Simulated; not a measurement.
## How far is this CoTe from the hull?

These are results of an electronic-structure code, DFT PBE, scalar-relativistic, plane waves, PAW, not measurements. All cells share a 420 eV cutoff and Γ-centred k meshes spaced about 0.3 Å⁻¹ or finer (0.25 for metals, 2π included).

Formation energies are uncorrected and refer to the elements' standard structures at the same level.

These are static total energies at zero pressure. Weakly bound directions are ill-defined at this level, which has no dispersion term (CoTe2 P-3m1). These runs have no spin–orbit coupling, which can matter for Te. The reference form of Te is held partly by dispersion forces, which this level lacks.

The competitors are the elements and 2 reference phases of this chemical system (from databases or known types: CoTe, CoTe2), relaxed at the same level; other known phases may be missing.

The candidate was reached from: random cell.

```
CELL_PARAMETERS angstrom
3.91131 0.00000 0.00000
-1.95565 3.38729 0.00000
0.00000 0.00000 5.29792
ATOMIC_POSITIONS crystal
Co 0.00000 0.00000 0.00000
Co 0.00000 0.00000 0.50000
Te 0.33333 0.66667 0.25000
Te 0.66667 0.33333 0.75000
```

Question: Where does it stand against these competitors?

Answer: Not stable. Its formation energy is -0.034 eV/atom. The lowest competing mixture at this composition is this:

```csv
phase,space group,source,share of atoms,ΔE_f (eV/atom)
Co,-,element,0.2500,-0.0005
CoTe2,P-3m1 (No. 164),Materials Project,0.7500,-0.192
```

The lowest database cell of Co (-0.0005) lies slightly below the reference, hence the non-zero entry.

The mixture lies at -0.144 eV/atom, and the candidate lies 110 meV/atom above it (111 meV/atom from unrounded values). The same end was reached from a cell as deposited in COD. It is metastable at best. Phonons aren't part of this comparison. It has the nickel arsenide type.
